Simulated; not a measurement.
# NbRu (P4/mmm): electronic heat capacity and spin susceptibility from the density of states

Computed with DFT PBEsol, scalar-relativistic, plane waves, PAW.

Cutoff 420 eV; k points 14×14×12 on the computed 2-atom cell (Γ-centred); Gaussian smearing, width 0.10 eV; no spin polarisation.

Relaxed cell: P4/mmm, a = 3.025 Å, b = 3.025 Å, c = 3.382 Å, α = 90.00°, β = 90.00°, γ = 90.00°, 2 atoms in the primitive cell. Whether it is the stable form of this composition wasn't checked.

The density of states at the Fermi level is 2.414 states/eV in the cell of 2 atoms (1 formula unit; both spins, tetrahedra on a 21×21×18 mesh). Averaged over bins of 0.1 eV the density runs from 1.9 to 2.9 states/eV within 0.2 eV of the Fermi level, so the figure hangs on the exact place of that level.

Q: What Sommerfeld coefficient and Pauli susceptibility does this give?

A: Per formula unit N(E_F) = 2.414 states/eV. γ = (π²/3) k_B² N(E_F) N_A = 2.357 mJ/(mol K²) per state/eV, so γ = 5.7 mJ/(mol K²), a mole of formula units. χ_P = μ_B² N(E_F) N_A = 3.23×10⁻⁵ emu/mol per state/eV gives 7.8×10⁻⁵ emu/mol. This is the bare band result: a measured γ of the same phase is as a rule larger by a factor 1 + λ from phonons and spin fluctuations, the spin part of χ is larger by the Stoner factor, and a measured χ also holds orbital and core terms. N(E_F) at one energy is sensitive to the mesh where the density of states has sharp peaks.

Timing: a run of the PBEsol single point behind this (2 atoms in its input) took 35 s on one thread of Arm Neoverse V1, with a peak memory of 0.5 GiB. Launch command: `dft run input.yaml --threads 1 --pin off --max-ram 2560MiB --backend cpu --events-out ev --progress --plain --runs-dir out`. The host was shared, so the time is rough. The program was a development build.
